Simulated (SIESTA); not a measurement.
**TiAu under changes of volume**

One of the cells (17.228 Å³/atom); the others are scaled copies at fixed shape and fractional positions:

```xyz
2
Lattice="3.2540 0.0000 0.0000 0.0000 3.2540 0.0000 0.0000 0.0000 3.2540" Properties=species:S:1:pos:R:3 pbc="T T T"
Au    0.0000    0.0000    0.0000
Ti    1.6270    1.6270    1.6270
```

Measurements of this composition are mostly on another form, of space group No. 51.

| Quantity | Value |
| --- | --- |
| Program | SIESTA 5.4.2 |
| Functional | LDA |
| Potentials or basis | PseudoDojo 0.4 standard (LDA files) |
| Basis | DZP (energy shift 0.003 Ry; two zetas on semicore shells) |
| Grid cutoff | 800 Ry |
| Energy shift | 0.003 Ry |
| k mesh | 8 × 8 × 8 |
| Occupations | fermi-dirac, width 0.05 eV |
| Spin | no spin polarisation |

```tsv
volume (Å³/atom)	energy over the lowest point (meV/atom)	pressure (GPa)
16.194	0.00	0.7
16.538	2.57	-2.8
16.883	12.24	-5.9
17.228	28.40	-8.8
17.572	50.18	-11.2
17.917	77.01	-13.5
18.261	?	?
```

Q: What does the run at 18.261 Å³/atom give?

A: Energy over the lowest point 108.29 meV/atom; pressure -15.4 GPa.

Worked out: A Birch-Murnaghan fit of order 3 (a polynomial in V^(-2/3)) to the other rows has its minimum at 16.25 Å³/atom with B0 = V·E''(V) = 174 GPa and B' = 4.6. It gives 108.27 meV/atom at 18.261 Å³/atom, against the run's 108.29, and -dE/dV = -15.5 GPa, against -15.4.

Energies are extrapolated to zero smearing.

Caveats: short orbitals over semicore shells can move pressures by several GPa; the basis of atomic orbitals isn't converged, which shifts pressures, moduli and gaps.

Cost: 7 timed runs behind this (LDA single point; inputs of 2 atoms) took 54 to 69 s of wall time each (median 62 s), on one thread of Arm Neoverse V2. Launch command of the longest: `siesta < TiAu.fdf > TiAu.out 2>&1`. The hosts were shared with other jobs, which can slow a run.
